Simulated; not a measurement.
K$_{2}$Pt (Fm-3m), a sublattice moved along a line

All numbers below come from an electronic-structure code, DFT r2SCAN, scalar-relativistic, plane waves, PAW. Settings: plane waves to 500 eV, k-mesh 6×6×6 (Γ-centred), Gaussian smearing 0.05 eV. Spin–orbit coupling is left out, which matters for the heavy elements here. No spin polarisation. Energies are free energies at this smearing, counted from the undisturbed cell; pressure is positive in compression.

The undisturbed cell (as given, not relaxed at this level; it stands at -0.1 GPa, and it needn't be the usual structure):

```xyz
3
Lattice="0.0000 3.7815 3.7815 3.7815 0.0000 3.7815 3.7815 3.7815 0.0000" Properties=species:S:1:pos:R:3 pbc="T T T"
K     5.6722    5.6722    5.6722
K     1.8907    1.8907    1.8907
Pt    0.0000    0.0000    0.0000
```

Every K atom is moved by x along the Cartesian unit vector (0.577, 0.577, 0.577); the cell and all other atoms stay fixed.

| x (Å) | ΔE (meV/cell) | force along x on the moved atoms (eV/Å) | pressure (GPa) | gap on the mesh (eV) |
| --- | --- | --- | --- | --- |
| -0.5000 | ? | 1.12 | ? | 1.65 |
| -0.2500 | 57.9 | 0.48 | 0.1 | 1.59 |
| 0.0000 | 0.0 | 0.00 | -0.1 | 1.56 |
| 0.0625 | 3.5 | -0.11 | -0.1 | 1.56 |
| 0.1250 | 14.2 | -0.23 | 0.0 | 1.57 |
| 0.1875 | 32.1 | -0.35 | 0.0 | 1.58 |
| 0.3125 | 92.0 | ? | ? | 1.60 |
| 0.3750 | 135.1 | -0.77 | 0.4 | 1.62 |
| 0.4375 | 188.2 | -0.94 | 0.6 | 1.64 |

By symmetry 0.5000 repeats -0.5000, -0.3750 repeats 0.3750, 0.2500 repeats -0.2500, -0.1250 repeats 0.1250 in energy; the slope of the energy along the path changes sign there.

Task: Give the withheld values.

Result: ΔE (meV/cell) at x (Å) = -0.5000: 252.5; pressure (GPa) at x (Å) = -0.5000: 0.9; force along x on the moved atoms (eV/Å) at x (Å) = 0.3125: -0.62; pressure (GPa) at x (Å) = 0.3125: 0.3.

Timing: 9 of the runs behind this (r2SCAN single point; inputs of 3 atoms) took 1.9 to 4.8 s of wall time each (median 4.4 s), on one thread (processor not recorded). The program was a development build.
